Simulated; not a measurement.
The system is TiRh.

```
Rh Ti
1.0
     3.11520    0.00000    0.00000
     0.00000    3.11520    0.00000
     0.00000    0.00000    3.11520
Rh Ti
1 1
Cartesian
  0.0000 0.0000 0.0000
  1.5576 1.5576 1.5576
```

The cell comes from a database or a generator and needn't be the stable form of this composition.

| Quantity | Value |
| --- | --- |
| Program | unnamed code |
| Task | relaxation of cell and atoms |
| Functional | PBEsol |
| Dispersion | D3(BJ) |
| Potentials or basis | built-in PAW |
| Cutoff | 420 eV (not typed: the program's choice for these potentials) |
| k mesh | 9 × 9 × 9 |
| Occupations | fermi-dirac, width 0.05 eV |
| Spin | no spin polarisation |

At the start: volume 15.12 Å³/atom.

Q: How do energy, volume and symmetry change on relaxing?

A: It ends after 5 steps and the volume is 14.00 Å³/atom (-7.4 %); space group Pm-3m (No. 221, to 0.05 Å).

Step by step:
```tsv
step	energy change (eV)	largest force (eV/Å)	volume (Å³)
1	0.0000	0.0000	30.23
2	-0.1076	0.0000	28.26
3	-0.1093	0.0000	27.96
4	-0.1093	0.0000	28.00
5	-0.1086	0.0000	28.00
```

Final structure:
```yaml
crystal:
  lattice:
    - [3.03660, 0.00000, 0.00000]
    - [0.00000, 3.03660, 0.00000]
    - [0.00000, 0.00000, 3.03660]
  atoms:
    - { symbol: Rh, position: [0.00000, 0.00000, 0.00000] }
    - { symbol: Ti, position: [0.50000, 0.50000, 0.50000] }
```

Caveat: the plane-wave basis is chosen anew once the cell has moved, so the energies of steps on either side of that aren't comparable; pairwise dispersion overbinds metals, which lowers pressure and volume; the PAW data sets come from PBE, with cores solved anew for the run's functional, which leaves a small shift of forces and pressure.

The PBEsol+D3(BJ) cell relaxation behind this (2 atoms in its input) needed 6 s on 2 threads of Arm Neoverse V1, with a peak memory of 0.31 GiB. The command was `dft run input.yaml --threads 2 --pin off --max-ram 5632MiB --backend cpu --events-out ev --progress --plain --runs-dir out`. The host was shared, so the time is rough. The program was a development build.
